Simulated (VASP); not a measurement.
# SiRu (P2_13) in VASP: a series of runs, part 2 of 2

VASP 6.6.1.

### Step 3. Single point, PBE

run.py

```python
from ase.calculators.vasp import Vasp
from ase.dft.bandgap import bandgap
from ase.io import read

atoms = read('SiRu.cif', primitive_cell=True, subtrans_included=False)
calc = Vasp(
    directory='calc',
    xc='pbe',
    pp='PBE',
    setups='gw',
    prec='Accurate',
    encut=550,
    ediff=1e-06,
    ismear=0,
    sigma=0.05,
    lreal=False,
    lasph=True,
    nelm=80,
    algo='Normal',
    isif=2,
    lwave=False,
    lcharg=False,
    kpts=[6, 6, 6],
    gamma=True,
    nbands=50,
)
atoms.calc = calc

print('energy (eV):', atoms.get_potential_energy())
print('free energy (eV):', atoms.get_potential_energy(force_consistent=True))
print('forces (eV/A):')
print(atoms.get_forces())
print('stress (eV/A^3, Voigt):', atoms.get_stress())
print('Fermi level (eV):', calc.get_fermi_level())
gap, top, bottom = bandgap(calc)
print('band gap (eV):', gap, 'from (spin, k, band)', top, 'to', bottom)
```

SiRu.cif

```cif
data_SiRu
_cell_length_a 4.70859538
_cell_length_b 4.70859538
_cell_length_c 4.70859538
_cell_angle_alpha 90.00000000
_cell_angle_beta 90.00000000
_cell_angle_gamma 90.00000000
_space_group_name_H-M_alt 'P2_13'
_space_group_name_Hall 'P 2ac 2ab 3'
_space_group_IT_number 198
loop_
_space_group_symop_operation_xyz
'x,y,z'
'-x+1/2,-y,z+1/2'
'x+1/2,-y+1/2,-z'
'-x,y+1/2,-z+1/2'
'z,x,y'
'z+1/2,-x+1/2,-y'
'-z,x+1/2,-y+1/2'
'-z+1/2,-x,y+1/2'
'y,z,x'
'-y,z+1/2,-x+1/2'
'-y+1/2,-z,x+1/2'
'y+1/2,-z+1/2,-x'
loop_
_atom_site_label
_atom_site_type_symbol
_atom_site_symmetry_multiplicity
_atom_site_Wyckoff_symbol
_atom_site_fract_x
_atom_site_fract_y
_atom_site_fract_z
_atom_site_occupancy
Ru1 Ru 4 a 0.1294055100 0.1294055100 0.1294055100 1
Si1 Si 4 a 0.8375777300 0.8375777300 0.8375777300 1
```

Potentials or basis: VASP PAW PBE potentials, release 64 (Ru_sv_GW, Si_GW).

Run with:

```console
$ python run.py
```

The program printed:

```text
energy (eV): -62.49788164
free energy (eV): -62.49788292
forces (eV/A):
[[ 0.06083598  0.06083598  0.06083598]
 [-0.06083598 -0.06083598  0.06083598]
 [ 0.06083598 -0.06083598 -0.06083598]
 [-0.06083598  0.06083598 -0.06083598]
 [ 0.03669826  0.03669826  0.03669826]
 [-0.03669826 -0.03669826  0.03669826]
 [ 0.03669826 -0.03669826 -0.03669826]
 [-0.03669826  0.03669826 -0.03669826]]
stress (eV/A^3, Voigt): [-0.02084545 -0.02084545 -0.02084545 -0.          0.         -0.        ]
Fermi level (eV): 11.77015998
band gap (eV): 0.2727000000000004 from (spin, k, band) (0, np.int64(1), np.int64(39)) to (0, np.int64(6), np.int64(40))
```

OUTCAR:

```text
ENCUT = 550.000000
   EDIFF = 1.00e-06
   GGA = PE
   PREC = Accurate
   ISIF = 2
   ISMEAR = 0
   NELM = 80
[... 1519 lines left out ...]
      3.11908      0.76478      1.58952        -0.036698     -0.036698      0.036698
      1.58952      3.11908      0.76478         0.036698     -0.036698     -0.036698
      0.76478      1.58952      3.11908        -0.036698      0.036698     -0.036698
 -----------------------------------------------------------------------------------
    total drift:                               -0.000000     -0.000000     -0.000000

  FREE ENERGIE OF THE ION-ELECTRON SYSTEM (eV)
  ---------------------------------------------------
  free  energy   TOTEN  =       -62.4978829216 eV

  energy  without entropy=      -62.4978803569  energy(sigma->0) =      -62.49788164
```

INCAR:

```text
ENCUT = 550.000000
SIGMA = 0.050000
EDIFF = 1.00e-06
ALGO = Normal
GGA = PE
PREC = Accurate
ISIF = 2
ISMEAR = 0
NBANDS = 50
NELM = 80
LASPH = .TRUE.
LCHARG = .FALSE.
LWAVE = .FALSE.
LREAL = .FALSE.
```

Hardware: 1 thread of Intel Xeon 6975P-C (Granite Rapids), shared host.

Results:

* Free energy: -62.4979 eV
* Pressure: 3.3 GPa
* Largest force: 0.105 eV/Å
* Band gap on the k mesh: 0.27 eV, indirect (least direct gap 0.33 eV)

Forces in eV/Å, atoms in the order of the input:
```
Ru   0.061  0.061  0.061
Ru  -0.061 -0.061  0.061
Ru   0.061 -0.061 -0.061
Ru  -0.061  0.061 -0.061
Si   0.037  0.037  0.037
Si  -0.037 -0.037  0.037
Si   0.037 -0.037 -0.037
Si  -0.037  0.037 -0.037
```

Levels at points of the mesh, in eV from the valence-band top:
```csv
k point,band 36,band 37,band 38,band 39,band 40,band 41,band 42,band 43,band 44,band 45
"(0.00, 0.00, 0.00)",-0.45,-0.45,-0.45,-0.27,-0.27,1.07,1.07,1.07,3.20,3.20
"(0.50, 0.00, 0.00)",-2.04,-0.86,-0.86,-0.11,-0.11,0.34,0.34,2.33,2.33,2.84
"(0.50, 0.50, 0.00)",-2.07,-1.64,-1.64,-0.81,-0.81,1.09,1.09,1.54,1.54,3.35
"(0.50, 0.50, 0.50)",-1.45,-1.03,-1.03,-1.03,-1.03,0.74,0.74,0.74,0.74,4.30
```

A k mesh can miss the band edges. PBE gaps usually lie below the measured ones, often by a third to a half.

### Step 4. Relaxation of cell and atoms, LDA

INCAR

```
PREC = Accurate
ENCUT = 600
EDIFF = 1E-7
ISMEAR = -1
SIGMA = 0.02
LREAL = F
LASPH = T
NELM = 100
ALGO = Normal
ISIF = 3
LWAVE = F
LCHARG = F
IBRION = 2
NSW = 60
EDIFFG = -0.005
KSPACING = 0.5
```

POSCAR

```
SiRu
1.0
    4.7085953800      0.0000000000      0.0000000000
    0.0000000000      4.7085953800      0.0000000000
    0.0000000000      0.0000000000      4.7085953800
Ru Si
4 4
Direct
    0.1294055100      0.1294055100      0.1294055100
    0.3705944900      0.8705944900      0.6294055100
    0.6294055100      0.3705944900      0.8705944900
    0.8705944900      0.6294055100      0.3705944900
    0.8375777300      0.8375777300      0.8375777300
    0.6624222700      0.1624222700      0.3375777300
    0.3375777300      0.6624222700      0.1624222700
    0.1624222700      0.3375777300      0.6624222700
```

Potentials or basis: VASP PAW LDA potentials, release 64 (Ru_pv, Si).

Run with:

```console
$ cat potpaw_LDA.64/Ru_pv/POTCAR potpaw_LDA.64/Si/POTCAR > POTCAR
$ mpirun -np 1 vasp_std > vasp.out
```

The run converged, but some of its settings lie outside the range that counts as converged (typed here: shifted = yes; KSPACING = 0.5), so its numbers aren't taken as properties of the crystal.

Results:

* Free energy: -72.2224 eV
* Relaxed volume: 12.69 Å³/atom
* Relaxed cell: a = 4.665 Å, b = 4.665 Å, c = 4.665 Å, α = 90.00°, β = 90.00°, γ = 90.00°
* Space group after relaxing (to 0.05 Å): P2_13 (No. 198)
* Energy gained by relaxing: 7.0 meV/atom
* Ionic steps: 12
* Pressure after relaxing: 0.0 GPa

### Step 5. Single point, PBE+TS-HI

run.py, as its differences from that of step 3:

```diff
@@ -9,8 +9,8 @@
     pp='PBE',
-    setups='gw',
+    setups='recommended',
     prec='Accurate',
-    encut=550,
-    ediff=1e-06,
+    encut=520,
+    ediff=1e-07,
     ismear=0,
-    sigma=0.05,
+    sigma=0.1,
     lreal=False,
@@ -18,9 +18,11 @@
     nelm=80,
-    algo='Normal',
+    algo='Fast',
     isif=2,
     lwave=False,
-    lcharg=False,
+    lcharg=True,
+    ivdw=21,
+    lelf=True,
+    lvhar=True,
     kpts=[6, 6, 6],
     gamma=True,
-    nbands=50,
 )
```

SiRu.cif is that of step 3.

Potentials or basis: VASP PAW PBE potentials, release 64 (Ru_pv, Si).

Run with:

```console
$ python run.py
```

The run converged. Its results:

```
Free energy                : -69.9577 eV
Pressure                   : -4.0 GPa
Largest force              : 0.180 eV/Å
Band gap on the k mesh     : 0.27 eV, indirect (least direct gap 0.33 eV)
Hirshfeld charges          : Ru +0.06; Si -0.06 e
Dispersion energy per atom : -0.787 eV
```

Forces in eV/Å, atoms in the order of the input:
```
Ru   0.104  0.104  0.104
Ru  -0.104 -0.104  0.104
Ru   0.104 -0.104 -0.104
Ru  -0.104  0.104 -0.104
Si   0.025  0.025  0.025
Si  -0.025 -0.025  0.025
Si   0.025 -0.025 -0.025
Si  -0.025  0.025 -0.025
```

Levels at points of the mesh, in eV from the valence-band top:
```csv
k point,band 32,band 33,band 34,band 35,band 36,band 37,band 38,band 39,band 40,band 41
"(0.00, 0.00, 0.00)",-0.45,-0.45,-0.45,-0.27,-0.27,1.07,1.07,1.07,3.20,3.20
"(0.50, 0.00, 0.00)",-2.05,-0.86,-0.86,-0.11,-0.11,0.34,0.34,2.33,2.33,2.83
"(0.50, 0.50, 0.00)",-2.08,-1.64,-1.64,-0.81,-0.81,1.08,1.08,1.54,1.54,3.34
"(0.50, 0.50, 0.50)",-1.45,-1.04,-1.04,-1.04,-1.04,0.74,0.74,0.74,0.74,4.30
```

A k mesh can miss the band edges. A hybrid or GW would open this gap; PBE tends to underestimate it.
